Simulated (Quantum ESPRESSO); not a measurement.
## HfS2 under changes of volume

One of the cells (23.157 Å³/atom); the others are scaled copies at fixed shape and fractional positions:

```xyz
3
Lattice="3.6397 0.0000 0.0000 -1.8198 3.1520 0.0000 0.0000 0.0000 6.0556" Properties=species:S:1:pos:R:3 pbc="T T T"
Hf    0.0000    0.0000    0.0000
S     0.0000    2.1014    1.4294
S     1.8198    1.0507    4.6262
```

The cell is a database's computed one.

* Program: Quantum ESPRESSO 7.5
* Functional: LDA
* Potentials or basis: PseudoDojo 0.4.1 SR LDA stringent
* Cutoff: 1796 eV
* Density cutoff: 7184 eV
* k mesh: 7 × 7 × 4
* Occupations: fermi-dirac, width 0.05 eV
* Spin: no spin polarisation

```tsv
volume (Å³/atom)	energy over the lowest point (meV/atom)	pressure (GPa)	gap on the mesh (eV)	largest force (eV/Å)
21.768	2.73	2.1	0.98	0.565
22.231	0.00	-0.2	1.02	0.282
22.694	3.43	-2.2	1.05	0.019
23.157	?	?	?	?
23.620	26.35	-5.6	1.09	0.452
24.084	44.80	-7.1	1.11	0.663
24.547	67.30	-8.5	1.13	0.859
```

What does the run at 23.157 Å³/atom give?

Energy over the lowest point 12.39 meV/atom; pressure -4.0 GPa; gap on the mesh 1.07 eV; largest force 0.225 eV/Å.

Worked out: A Birch-Murnaghan fit of order 3 (a polynomial in V^(-2/3)) to the other rows has its minimum at 22.20 Å³/atom with B0 = V·E''(V) = 103 GPa and B' = 4.1 at fixed shape and positions, which overstates the stiffness. It gives 12.39 meV/atom at 23.157 Å³/atom, against the run's 12.39, and -dE/dV = -4.0 GPa, against -4.0. A parabola through the other rows of the gap, of slope 1.18 eV per unit of ln V there, gives 1.07 eV, against the run's 1.07.

Energies are extrapolated to zero smearing.

Caveats: spin-orbit coupling is left out, which moves the levels of the heavy elements; an odd mesh through Γ misses points on the zone boundary, where band edges often lie.

Run times: 7 timed runs behind this (LDA single point; inputs of 3 atoms) needed 95 s to 2.2 min of wall time each (median 1.8 min), on one thread of AMD EPYC 7B13 (Zen 3). Launch command: `OMP_NUM_THREADS=1 pw.x -in pw.in > pw.out`. The hosts were shared, so the times are rough.
